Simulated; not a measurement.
input.yaml for TiBr₂

```yaml
crystal:
  lattice:
    - [3.6410582221, 0.0, 0.0]
    - [-1.820529111, 3.153248917, 0.0]
    - [0.0, 0.0, 6.5135682648]
  atoms:
    - { symbol: Ti, position: [0.0, 0.0, 0.0], spin: 1.47 }
    - { symbol: Br, position: [0.3333333333, 0.6666666667, 0.25] }
    - { symbol: Br, position: [0.6666666667, 0.3333333333, 0.75] }
basis:
  ecutwfc: 420
kpoints:
  mp_grid: { grid: [6, 6, 2] }
hamiltonian:
  xc: pbe
scf:
  occupations: { method: gaussian, width: 0.1 }
  lower_state_search: "off"
output:
  forces: true
  stress: true
  eigenvalues: true
  populations: true
magnetization:
  spin_polarized: true
```

Command:

```bash
dft run input.yaml --threads 1 --pin off --max-ram 1331MiB --backend cpu --events-out ev --progress --plain --runs-dir out
```

Output, shortened (HF is the Harris–Foulkes energy, dr2 the density residual in eV):

```text
Pseudopotential: Ti, paw, valence charge 12, recommended cutoff 420 eV (normal)
Pseudopotential: Br, paw, valence charge 7, recommended cutoff 420 eV (normal)
Crystal: 3 atoms, lattice volume = 74.783 Å³
Basis set: ecut = 420 eV, 1449 PW (Γ), exchange–correlation on 50×50×90 points (8 copies of the dense FFT grid, shifted against one another)
Bands: 18, of which v1, the nominal top of the filled ones, is band 13 counted from 1 (12 counted from 0)
Symmetry: 12 space group operations
Space group: P-3m1 (ITA 164), of the structure as read, at distance tolerance 4.2e-5 Å
k-points: 14 of 72
Initial density: superposition of atomic densities
Starting moments: Σ|m| = 1.47 μB on 1 of 3 sites
SCF iter   1: HF=-8076.163404 eV  Δρ=1.27e-1 (↑1.27e-1 ↓9.26e-2) dr2=8.57e1  dr2_m=2.91e-1  M=1.849 μB ∫|m|=2.220 μB
spin=Collinear: Kerker preconditioning applied to the charge; magnetization (m = ρ↑ − ρ↓) channel mixes plain (no charge-response kernel on spin).
SCF iter   2: HF=-8069.986300 eV  Δρ=3.63e-2 (↑3.63e-2 ↓1.59e-2) dr2=3.08e0  dr2_m=2.12e-1  M=1.530 μB ∫|m|=1.579 μB
SCF iter   3: HF=-8069.679877 eV  Δρ=2.21e-2 (↑2.21e-2 ↓1.18e-2) dr2=2.18e0  dr2_m=7.75e-2  M=1.594 μB ∫|m|=1.644 μB
SCF iter   4: HF=-8069.258578 eV  Δρ=1.51e-2 (↑1.51e-2 ↓6.14e-3) dr2=5.12e-1  dr2_m=2.81e-2  M=1.804 μB ∫|m|=1.850 μB
   ...
SCF iter  13: HF=-8069.167672 eV  Δρ=4.77e-5 (↑4.77e-5 ↓1.77e-5) dr2=1.44e-6  dr2_m=5.95e-7  M=1.836 μB ∫|m|=1.886 μB
SCF iter  14: F=-8069.167673 eV  HF=-8069.167673 eV  Δρ=5.22e-6 (↑5.22e-6 ↓3.68e-6) dr2=5.10e-8  dr2_m=3.69e-9  M=1.836 μB ∫|m|=1.887 μB
SCF iter  15: F=-8069.167673 eV  HF=-8069.167673 eV  Δρ=1.43e-6 (↑1.43e-6 ↓1.14e-6) dr2=5.42e-9  dr2_m=3.88e-10  M=1.836 μB ∫|m|=1.887 μB
SCF 1 converged in 15 iterations: F = -8069.167673 eV  dr2 = 5.42e-9
SCF converged after 15 iterations
Magnetization: 1.8362 μB (13.9181 up, 12.0819 down)
Absolute magnetization: 1.8871 μB (∫|ρ↑−ρ↓|, with the PAW one-centre terms)
Per-site moments (μB) at R_I (Å): [(1.3797, 1.0968), (0.0109, 1.0968), (0.0109, 1.0968)]
Free energy (F): -8069.167673 eV
E sigma→0 (E₀):  -8069.159776 eV
Entropy (-TS):   -0.015794 eV (-5.265 meV/atom)
Fermi energy:    8.023799 eV
--- Forces (eV/Å), atoms counted from 1 ---
  atom   1  Ti    -0.00000000    -0.00000000     0.00000000
  atom   2  Br     0.00000000    -0.00000000    -0.06485016
  atom   3  Br    -0.00000000     0.00000000     0.06485016
--- Stress (GPa, compression-positive) ---
        1.622607       0.000000       0.000000
        0.000000       1.622607       0.000000
        0.000000       0.000000       1.300918
  P = ⅓ Tr σ = 1.5154 GPa (15.154 kbar)
```

These settings were drawn at random to show what each does; none of the numbers is a converged property of the crystal.

Timing: of two timed runs behind this (PBE single point; inputs of 3 atoms), the shorter needed 8 s of wall time and the longer 9.2 s, on one thread (processor not recorded). The program was a development build.
